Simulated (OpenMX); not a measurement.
Crystal: ScAs.

```
CELL_PARAMETERS angstrom
0.00000 2.73200 2.73200
2.73200 0.00000 2.73200
2.73200 2.73200 0.00000
ATOMIC_POSITIONS crystal
As 0.50000 0.50000 0.50000
Sc 0.00000 0.00000 0.00000
```

Base run:

- Program: OpenMX 3.8.5
- Functional: LDA
- Potentials or basis: OpenMX 2013 LDA set, As7.0-s3p2d2, Sc7.0-s3p2d2, grid cutoff 500 Ry
- k mesh: 9 × 9 × 9
- Occupations: fermi-dirac, width 0.05 eV
- Spin: no spin polarisation

Its results: pressure -4.6 GPa.

The run is repeated on the same cell with these changes: functional from LDA to PBE; potentials or basis from OpenMX 2013 LDA set, As7.0-s3p2d2, Sc7.0-s3p2d2, grid cutoff 500 Ry to OpenMX 2013 PBE set, As7.0-s3p2d2f1, Sc7.0-s3p3d2f1, grid cutoff 500 Ry. What comes out?

Pressure 1.5 GPa.

Caveats: the basis of atomic orbitals isn't converged, which shifts pressures, moduli and gaps.

Wall times with 2 atoms in the input: LDA band structure, 2.3 min; PBE band structure, 4.6 min. They ran on one thread of Arm Neoverse N1. The times give a sense of scale, and aren't a controlled comparison. The hosts were shared with other jobs, which can slow a run.
